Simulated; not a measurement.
**Structures of TiRh: which is lowest?**

Plane-wave DFT with scalar-relativistic PAW potentials, cutoff 420 eV, Γ-centred meshes chosen by cell and gap, Gaussian smearing with energies taken to zero width. Every cell was relaxed (cell and atoms) in a run of its own, within the symmetry of its start. Functional: PBEsol.

Relaxed structures (starts from databases or built by putting these elements on another compound's sites):
A. P4/mmm, 2 atoms in the computed cell, a = 2.926 Å, c = 3.370 Å; sites (symmetry × multiplicity) Ti 4/mmm × 1, Rh 4/mmm × 1; start: database
B. Pm-3m, 2 atoms in the computed cell, a = 3.071 Å; sites (symmetry × multiplicity) Ti m-3m × 1, Rh m-3m × 1; start: database

Rank them by energy. Could pressure change the order?

| structure | group | E − E(lowest) (meV/atom) | V (Å³/atom) | gap on mesh (eV) |
| --- | --- | --- | --- | --- |
| A | P4/mmm | 0.0 | 14.43 | 0.00 |
| B | Pm-3m | 20.6 | 14.48 | 0.00 |

A is lowest, 21 meV/atom under B. The lowest is also the densest of these, so pressure wouldn't bring one of the others in at first order. Other structures may lie lower than all of these, and vibrations aren't counted.

Timing: of two timed runs behind this (PBEsol cell relaxation; inputs of 2 atoms), the shorter took 19 s of wall time and the longer 34 s, on one thread of Arm Neoverse V2 (where recorded). Some hosts were shared, and the program was a development build.
